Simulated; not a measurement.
Write the native input for the program that does the following.

```
Task                : single point
Functional          : PBE
Potentials or basis : built-in PAW
Cutoff              : 420 eV (not typed: the program's choice for these potentials)
k mesh              : 6 × 6 × 6
Occupations         : fermi-dirac, width 0.05 eV
Spin                : no spin polarisation
```

Crystal: ScAl2.

```
Sc Al
1.0
     0.00000    3.77765    3.77765
     3.77765    0.00000    3.77765
     3.77765    3.77765    0.00000
Sc Al
2 4
Direct
  0.25000 0.25000 0.25000
  0.00000 0.00000 0.00000
  0.62500 0.62500 0.12500
  0.62500 0.12500 0.62500
  0.12500 0.62500 0.62500
  0.62500 0.62500 0.62500
```

The cell comes from a database or a generator and needn't be the stable form of this composition.

These files were run (other wordings do the same):

input.yaml

```yaml
crystal:
  lattice:
    - [0.0, 3.7776526849, 3.7776526849]
    - [3.7776526849, 0.0, 3.7776526849]
    - [3.7776526849, 3.7776526849, 0.0]
  atoms:
    - { symbol: Sc, position: [0.25, 0.25, 0.25] }
    - { symbol: Sc, position: [0.0, 0.0, 0.0] }
    - { symbol: Al, position: [0.625, 0.625, 0.125] }
    - { symbol: Al, position: [0.625, 0.125, 0.625] }
    - { symbol: Al, position: [0.125, 0.625, 0.625] }
    - { symbol: Al, position: [0.625, 0.625, 0.625] }
hamiltonian:
  xc: pbe
  pseudopotentials: { kind: paw }
kpoints:
  mp_grid: { grid: [6, 6, 6] }
scf:
  occupations: { method: fermi_dirac, width: 0.05 }
output:
  forces: true
  stress: true
  eigenvalues: true
  write_density: true
  write_potential: true
  elf: true
  volumetric_format: npy
```

Potentials or basis: built-in PAW.

Run with:

```console
$ dft run input.yaml --threads 2 --pin off --max-ram 5120MiB --backend cpu --events-out ev --progress --plain --runs-dir out
```

It gave:

The pressure is 1.1 GPa and the band gap on the k mesh is none (metal or under the smearing width).

It took 1.4 s on 2 threads of Arm Neoverse V2, with other jobs on the host, peak memory 0.37 GiB.
